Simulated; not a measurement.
## ZrB: 30 steps of 3.0 fs from 1200 K

These are results of DFT, r2SCAN, all-electron LAPW, scalar-relativistic, not measurements.

Command: `dft run input.yaml --threads 2 --pin off --max-ram 4096MiB --backend cpu --events-out ev --progress --plain --runs-dir out` The run took 30 min on 2 threads of Arm Neoverse V1, on a shared host, peak memory 0.79 GiB.

```yaml
crystal:
  lattice:
    - [0.0, 4.65, 4.65]
    - [2.325, 0.0, 2.325]
    - [2.325, 2.325, 0.0]
  atoms:
    - { symbol: Zr, position: [0.0, 0.0, 0.0] }
    - { symbol: Zr, position: [0.5, 0.0, 0.0] }
    - { symbol: B, position: [0.25, 0.5, 0.5] }
    - { symbol: B, position: [0.75, 0.5, 0.5] }
kpoints:
  mp_grid: { grid: [4, 7, 7] }
scf:
  occupations: { method: fermi_dirac, width: 0.08 }
hamiltonian:
  xc: r2scan
  pseudopotentials: { kind: all_electron, lapw: { basis_error: 0.001 } }
output:
  forces: true
  stress: true
md:
  timestep: 3.0
  n_steps: 30
  ensemble: nve
  temperature: 1200
  initial_velocities: maxwell_boltzmann
  seed: 730768
```

The cell comes from COD entry 9008776, which wasn't checked; take it as a given geometry.

Each frame lists Cartesian positions (Å) and forces (eV/Å). Free energies count from the first step, -197239.4694 eV.

Step 0 (t = 0.0 fs): E = 0.0 meV, T = 1200 K, conserved energy 0.0 meV

```
Zr    0.0000    0.0000    0.0000     0.000   0.000   0.000
Zr    0.0000    2.3250    2.3250     0.000   0.000   0.000
B     2.3250    2.3250    2.3250     0.000   0.000   0.000
B     2.3250    4.6500    4.6500     0.000   0.000   0.000
```

Step 1 (t = 3.0 fs): E = +27.1 meV, T = 1130 K, conserved energy +0.1 meV

```
Zr    0.0043    0.0105    0.0057     0.063  -0.204  -0.237
Zr   -0.0087    2.3144    2.3219     0.369   0.230  -0.014
B     2.3200    2.3318    2.2799     0.020  -0.087   0.468
B     2.3670    4.6442    4.6735    -0.452   0.062  -0.217
```

Step 2 (t = 6.0 fs):

```
Zr    0.0087    0.0207    0.0111
Zr   -0.0170    2.3041    2.3188
B     2.3152    2.3380    2.2385
B     2.4054    4.6389    4.6953
```

Step 3 (t = 9.0 fs): E = +209.9 meV, T = 668 K, conserved energy +3.3 meV

```
Zr    0.0131    0.0306    0.0160     0.097  -0.595  -0.830
Zr   -0.0246    2.2941    2.3157     1.189   0.716   0.029
B     2.3107    2.3427    2.2047     0.057  -0.258   1.369
B     2.4364    4.6345    4.7138    -1.344   0.138  -0.568
```

Step 4 (t = 12.0 fs): E = +311.7 meV, T = 411 K, conserved energy +5.6 meV

```
Zr    0.0177    0.0399    0.0202     0.072  -0.778  -1.085
Zr   -0.0311    2.2849    2.3126     1.509   0.938   0.076
B     2.3066    2.3453    2.1819     0.076  -0.313   1.688
B     2.4567    4.6312    4.7277    -1.657   0.153  -0.680
```

Step 5 (t = 15.0 fs): E = +374.5 meV, T = 253 K, conserved energy +6.9 meV

```
Zr    0.0223    0.0485    0.0233     0.019  -0.949  -1.223
Zr   -0.0361    2.2766    2.3096     1.679   1.128   0.134
B     2.3031    2.3454    2.1726     0.096  -0.334   1.834
B     2.4636    4.6291    4.7361    -1.794   0.156  -0.746
```

Step 6 (t = 18.0 fs): E = +378.2 meV, T = 242 K, conserved energy +6.5 meV

```
Zr    0.0269    0.0562    0.0252    -0.067  -1.108  -1.207
Zr   -0.0396    2.2693    2.3067     1.667   1.276   0.202
B     2.3005    2.3428    2.1781     0.119  -0.315   1.773
B     2.4561    4.6283    4.7385    -1.719   0.147  -0.769
```

Step 7 (t = 21.0 fs): E = +329.0 meV, T = 365 K, conserved energy +4.6 meV

```
Zr    0.0315    0.0628    0.0260    -0.196  -1.258  -1.053
Zr   -0.0414    2.2633    2.3040     1.491   1.377   0.282
B     2.2987    2.3377    2.1978     0.143  -0.250   1.516
B     2.4348    4.6286    4.7348    -1.438   0.130  -0.745
```

Step 8 (t = 24.0 fs): E = +255.1 meV, T = 549 K, conserved energy +2.3 meV

```
Zr    0.0359    0.0682    0.0258    -0.380  -1.399  -0.820
Zr   -0.0418    2.2585    2.3015     1.210   1.428   0.377
B     2.2982    2.3306    2.2297     0.165  -0.135   1.111
B     2.4019    4.6300    4.7251    -0.995   0.107  -0.667
```

Step 9 (t = 27.0 fs): E = +192.8 meV, T = 705 K, conserved energy +0.6 meV

```
Zr    0.0399    0.0723    0.0249    -0.624  -1.530  -0.582
Zr   -0.0411    2.2551    2.2995     0.898   1.432   0.501
B     2.2989    2.3224    2.2706     0.178   0.018   0.617
B     2.3611    4.6323    4.7100    -0.452   0.079  -0.536
```

Step 10 (t = 30.0 fs): E = +169.8 meV, T = 763 K, conserved energy 0.0 meV

```
Zr    0.0434    0.0749    0.0233    -0.925  -1.642  -0.390
Zr   -0.0395    2.2531    2.2979     0.612   1.403   0.665
B     2.3011    2.3143    2.3163     0.180   0.188   0.088
B     2.3166    4.6352    4.6906     0.133   0.050  -0.364
```

Step 11 (t = 33.0 fs): E = +195.9 meV, T = 698 K, conserved energy +0.6 meV

```
Zr    0.0459    0.0760    0.0214    -1.262  -1.720  -0.260
Zr   -0.0374    2.2524    2.2969     0.378   1.361   0.872
B     2.3047    2.3078    2.3628     0.172   0.336  -0.443
B     2.2732    4.6385    4.6683     0.712   0.023  -0.169
```

Step 12 (t = 36.0 fs): E = +260.2 meV, T = 536 K, conserved energy +2.4 meV

```
Zr    0.0473    0.0754    0.0193    -1.590  -1.746  -0.185
Zr   -0.0348    2.2530    2.2968     0.204   1.320   1.096
B     2.3097    2.3039    2.4058     0.156   0.425  -0.947
B     2.2355    4.6420    4.6447     1.230   0.001   0.036
```

Step 13 (t = 39.0 fs): E = +334.9 meV, T = 349 K, conserved energy +4.6 meV

```
Zr    0.0471    0.0732    0.0169    -1.833  -1.706  -0.143
Zr   -0.0321    2.2549    2.2977     0.086   1.286   1.281
B     2.3160    2.3035    2.4411     0.131   0.434  -1.379
B     2.2077    4.6455    4.6213     1.615  -0.014   0.241
```

Step 14 (t = 42.0 fs): E = +385.5 meV, T = 223 K, conserved energy +6.2 meV

```
Zr    0.0452    0.0693    0.0145    -1.917  -1.601  -0.115
Zr   -0.0293    2.2580    2.2998     0.020   1.253   1.357
B     2.3233    2.3065    2.4654     0.094   0.370  -1.680
B     2.1929    4.6489    4.5999     1.803  -0.023   0.438
```

Step 15 (t = 45.0 fs): E = +386.7 meV, T = 220 K, conserved energy +6.4 meV

```
Zr    0.0414    0.0639    0.0119    -1.802  -1.439  -0.091
Zr   -0.0265    2.2623    2.3033    -0.001   1.212   1.271
B     2.3314    2.3126    2.4761     0.042   0.254  -1.798
B     2.1925    4.6521    4.5820     1.762  -0.027   0.618
```

Step 16 (t = 48.0 fs): E = +335.2 meV, T = 350 K, conserved energy +5.2 meV

```
Zr    0.0360    0.0572    0.0092    -1.503  -1.235  -0.070
Zr   -0.0237    2.2677    2.3079     0.019   1.156   1.016
B     2.3398    2.3206    2.4724    -0.026   0.110  -1.716
B     2.2063    4.6550    4.5690     1.511  -0.032   0.770
```

Step 17 (t = 51.0 fs): E = +249.5 meV, T = 566 K, conserved energy +3.4 meV

```
Zr    0.0291    0.0493    0.0065    -1.079  -1.001  -0.053
Zr   -0.0208    2.2743    2.3135     0.081   1.080   0.639
B     2.3480    2.3296    2.4549    -0.112  -0.037  -1.457
B     2.2323    4.6578    4.5623     1.111  -0.041   0.871
```

Step 18 (t = 54.0 fs): E = +158.9 meV, T = 796 K, conserved energy +1.8 meV

```
Zr    0.0212    0.0404    0.0037    -0.610  -0.751  -0.048
Zr   -0.0179    2.2819    2.3197     0.181   0.979   0.225
B     2.3552    2.3382    2.4258    -0.208  -0.170  -1.078
B     2.2671    4.6602    4.5625     0.636  -0.058   0.901
```

Step 19 (t = 57.0 fs): E = +89.4 meV, T = 973 K, conserved energy +0.9 meV

```
Zr    0.0127    0.0308    0.0009    -0.165  -0.498  -0.065
Zr   -0.0149    2.2904    2.3261     0.315   0.850  -0.143
B     2.3609    2.3455    2.3879    -0.301  -0.272  -0.639
B     2.3071    4.6621    4.5700     0.151  -0.080   0.847
```

Step 20 (t = 60.0 fs): E = +56.2 meV, T = 1058 K, conserved energy +0.9 meV

```
Zr    0.0041    0.0207   -0.0020     0.212  -0.258  -0.112
Zr   -0.0115    2.2997    2.3324     0.472   0.693  -0.418
B     2.3641    2.3506    2.3449    -0.379  -0.332  -0.187
B     2.3483    4.6634    4.5842    -0.305  -0.103   0.717
```

Step 21 (t = 63.0 fs): E = +61.8 meV, T = 1045 K, conserved energy +1.4 meV

```
Zr   -0.0044    0.0104   -0.0050     0.506  -0.043  -0.186
Zr   -0.0076    2.3096    2.3383     0.636   0.506  -0.592
B     2.3642    2.3530    2.3005    -0.434  -0.346   0.251
B     2.3870    4.6638    4.6043    -0.707  -0.117   0.526
```

Step 22 (t = 66.0 fs): E = +99.4 meV, T = 950 K, conserved energy +2.2 meV

```
Zr   -0.0123    0.0000   -0.0082     0.713   0.147  -0.265
Zr   -0.0032    2.3201    2.3436     0.776   0.287  -0.683
B     2.3609    2.3527    2.2580    -0.452  -0.311   0.663
B     2.4201    4.6634    4.6285    -1.037  -0.123   0.285
```

Step 23 (t = 69.0 fs): E = +155.8 meV, T = 807 K, conserved energy +3.2 meV

```
Zr   -0.0196   -0.0102   -0.0116     0.837   0.318  -0.314
Zr    0.0020    2.3308    2.3483     0.848   0.035  -0.723
B     2.3539    2.3498    2.2209    -0.421  -0.233   1.032
B     2.4448    4.6619    4.6551    -1.264  -0.120   0.004
```

Step 24 (t = 72.0 fs): E = +215.2 meV, T = 657 K, conserved energy +4.1 meV

```
Zr   -0.0261   -0.0201   -0.0153     0.892   0.476  -0.295
Zr    0.0080    2.3416    2.3523     0.810  -0.241  -0.734
B     2.3436    2.3451    2.1920    -0.335  -0.132   1.325
B     2.4594    4.6595    4.6817    -1.366  -0.103  -0.296
```

Step 25 (t = 75.0 fs): E = +263.1 meV, T = 535 K, conserved energy +4.7 meV

```
Zr   -0.0317   -0.0295   -0.0193     0.898   0.625  -0.184
Zr    0.0147    2.3521    2.3556     0.639  -0.526  -0.732
B     2.3305    2.3393    2.1738    -0.201  -0.030   1.505
B     2.4630    4.6562    4.7059    -1.336  -0.068  -0.588
```

Step 26 (t = 78.0 fs): E = +290.5 meV, T = 464 K, conserved energy +4.7 meV

```
Zr   -0.0365   -0.0384   -0.0235     0.875   0.767   0.023
Zr    0.0221    2.3621    2.3582     0.342  -0.802  -0.724
B     2.3159    2.3333    2.1677    -0.026   0.052   1.544
B     2.4558    4.6524    4.7254    -1.191  -0.018  -0.843
```

Step 27 (t = 81.0 fs): E = +296.3 meV, T = 448 K, conserved energy +4.4 meV

```
Zr   -0.0405   -0.0465   -0.0276     0.839   0.903   0.300
Zr    0.0298    2.3714    2.3601    -0.048  -1.052  -0.713
B     2.3010    2.3277    2.1740     0.176   0.106   1.442
B     2.4391    4.6485    4.7381    -0.966   0.043  -1.029
```

Step 28 (t = 84.0 fs): E = +285.2 meV, T = 476 K, conserved energy +3.9 meV

```
Zr   -0.0436   -0.0538   -0.0315     0.798   1.030   0.589
Zr    0.0374    2.3797    2.3613    -0.477  -1.266  -0.700
B     2.2876    2.3230    2.1919     0.382   0.130   1.225
B     2.4147    4.6449    4.7425    -0.703   0.106  -1.114
```

Step 29 (t = 87.0 fs): E = +265.1 meV, T = 526 K, conserved energy +3.5 meV

```
Zr   -0.0460   -0.0601   -0.0348     0.752   1.146   0.832
Zr    0.0446    2.3867    2.3619    -0.888  -1.433  -0.685
B     2.2772    2.3193    2.2196     0.567   0.128   0.933
B     2.3846    4.6421    4.7380    -0.431   0.159  -1.080
```

Step 30 (t = 90.0 fs): E = +244.2 meV, T = 579 K, conserved energy +3.0 meV

```
Zr   -0.0477   -0.0653   -0.0374     0.695   1.248   0.988
Zr    0.0510    2.3924    2.3618    -1.228  -1.546  -0.662
B     2.2714    2.3166    2.2549     0.700   0.106   0.600
B     2.3510    4.6406    4.7249    -0.167   0.193  -0.925
```

Question: Give the energy and forces of step 2.

Answer: E = +104.0 meV, T = 936 K, conserved energy +1.3 meV
```
Zr    0.0087    0.0207    0.0111     0.095  -0.403  -0.526
Zr   -0.0170    2.3041    2.3188     0.785   0.474  -0.003
B     2.3152    2.3380    2.2385     0.039  -0.179   0.941
B     2.4054    4.6389    4.6953    -0.918   0.108  -0.412
```

Question: What is the mean temperature over the last 16 frames?

Answer: 653 K; so short a run of so small a cell isn't equilibrated.
